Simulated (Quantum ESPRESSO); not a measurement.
TiRh:

```xyz
2
Lattice="3.1152 0.0000 0.0000 0.0000 3.1152 0.0000 0.0000 0.0000 3.1152" Properties=species:S:1:pos:R:3 pbc="T T T"
Rh    0.0000    0.0000    0.0000
Ti    1.5576    1.5576    1.5576
```

The cell comes from a database or a generator and needn't be the stable form of this composition.

| Property | Result |
| --- | --- |
| Program | Quantum ESPRESSO 7.5 |
| Task | single point |
| Functional | PBEsol |
| Potentials or basis | GBRV 1.5 PBEsol |
| Cutoff | 612 eV |
| Density cutoff | 4898 eV |
| k mesh | 9 × 9 × 9 |
| Occupations | fermi-dirac, width 0.05 eV |
| Spin | no spin polarisation |

On this cell: pressure -8.0 GPa; largest force zero by symmetry; band gap on the k mesh none (metal or under the smearing width).

The same run follows on a disturbed copy (atoms moved at random, drawn with an rms of 0.05 Å):

```xyz
2
Lattice="3.1152 0.0000 0.0000 0.0000 3.1152 0.0000 0.0000 0.0000 3.1152" Properties=species:S:1:pos:R:3 pbc="T T T"
Rh   -0.0292    0.0282    0.0481
Ti    1.5810    1.5495    1.5142
```

Q: What changes?

A: The energy (extrapolated to zero smearing) moves by +11.1 meV/atom; pressure -7.3 GPa; largest force 0.402 eV/Å; band gap on the k mesh none (metal or under the smearing width).

Forces on the atoms (eV/Å):
```
Rh   0.190 -0.132 -0.328
Ti  -0.190  0.132  0.328
```

Stress tensor (GPa, compression positive):
```
-7.19 -0.06 -0.15
-0.06 -7.08  0.10
-0.15  0.10 -7.68
```

Run times: of two timed runs behind this (PBEsol single point; inputs of 2 atoms), the shorter took 16 s of wall time and the longer 72 s, on 2 MPI ranks of Arm Neoverse V1. Launch command of the longer: `OMP_NUM_THREADS=1 mpirun -n 2 pw.x -nk 2 -in pw.in > pw.out`. The hosts were shared with other jobs, which can slow a run.
